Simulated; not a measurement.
I need a projected density of states of InAgTe2, space group R-3m. Use the program through its Python package. Level of theory: PBEsol, PAW, the default cutoff (420 eV here), 7×7×7 k-points, Fermi-Dirac smearing of 0.05 eV.

```
In Ag Te
1.0
     2.14857    1.24048    6.95546
    -2.14857    1.24048    6.95546
     0.00000   -2.48096    6.95546
In Ag Te
1 1 2
Direct
  0.50000 0.50000 0.50000
  0.00000 0.00000 0.00000
  0.25220 0.25220 0.25220
  0.74780 0.74780 0.74780
```

`run_pdos.py`:
```python
'''Which atoms and shells make the states of InAgTe2.'''

import warnings

import dft as az
import matplotlib.pyplot as plt
import numpy as np


def main() -> None:
    warnings.simplefilter('ignore', az.DeckWarning)

    structure = (
        az.Lattice.of([2.14857096, 1.24047802, 6.9554577], [-2.14857096, 1.24047802, 6.9554577], [0.0, -2.48095604, 6.9554577])
        .atom('In', [0.5, 0.5, 0.5])
        .atom('Ag', [0.0, 0.0, 0.0])
        .atom('Te', [0.252199, 0.252199, 0.252199])
        .atom('Te', [0.747801, 0.747801, 0.747801])
    )

    job = (
        structure.calculation()
        .occupations(az.OccupationsMethod.FERMI_DIRAC, width=0.05)
        .functional('PBEsol')
        .kpoints(7)
        .scf(extra_bands=14)
        .density_of_states(projected=True, energy_step=0.05)
    )
    outcome = job.run(threads=1)
    r = outcome.report

    dos = outcome.density_of_states()
    energy = np.asarray(dos.energies_ev) - dos.fermi_ev
    curves = {}
    for site in outcome.projected_density_of_states().sites:
        for shell in site.shells:
            weight = sum(np.sum(curve.g_bin_mean_per_ev, axis=0) for curve in shell.curves)
            name = f'{site.species} {shell.label}'
            curves[name] = curves.get(name, 0) + weight

    window = (energy > -10) & (energy < 6)
    fig, ax = plt.subplots(figsize=(5.5, 3.5))
    for name, g in curves.items():
        if g[window].max() > 0.05:
            ax.plot(energy[window], g[window], label=name, lw=1)
            print(f'{name:8s} peak {g[window].max():7.3f} states/eV at {energy[window][g[window].argmax()]:6.2f} eV')
    ax.set(xlabel='E - E_F (eV)', ylabel='states/eV')
    ax.legend(fontsize=7)
    fig.tight_layout()
    fig.savefig('pdos.png', dpi=100)


if __name__ == '__main__':
    main()
```

```console
$ python run_pdos.py
In 5S    peak   1.954 states/eV at  -5.78 eV
In 5P    peak   2.175 states/eV at   4.02 eV
Ag 5S    peak   0.869 states/eV at   2.57 eV
Ag 4D    peak  17.977 states/eV at  -3.68 eV
Te 5S    peak   0.276 states/eV at  -5.53 eV
Te 5P    peak   4.604 states/eV at  -4.33 eV
```

Reading the output:
- For a metal this k-point mesh is coarse: on a finer one energies can move by several to tens of meV an atom and pressures by half a GPa or more, differences at one mesh by less.
- Peaks are the largest values inside the energy window taken; deeper bands lie outside it.
- The structure comes from a database of computed cells and needn't be a stable or known phase.
- Curves are summed over the cell's atoms. Only shells that the potentials hold have channels, so projections don't add up to the total, least of all where a shell is missing (p of most metals); heights and places of peaks move with the mesh.
- The computed bands are complete only to about 9.0 eV above the Fermi level; beyond that the density of states is undercounted.
- Run time: 10 s on 1 thread of Intel(R) Xeon(R) Processor @ 2.30GHz, on a shared host, peak memory 0.69 GiB.
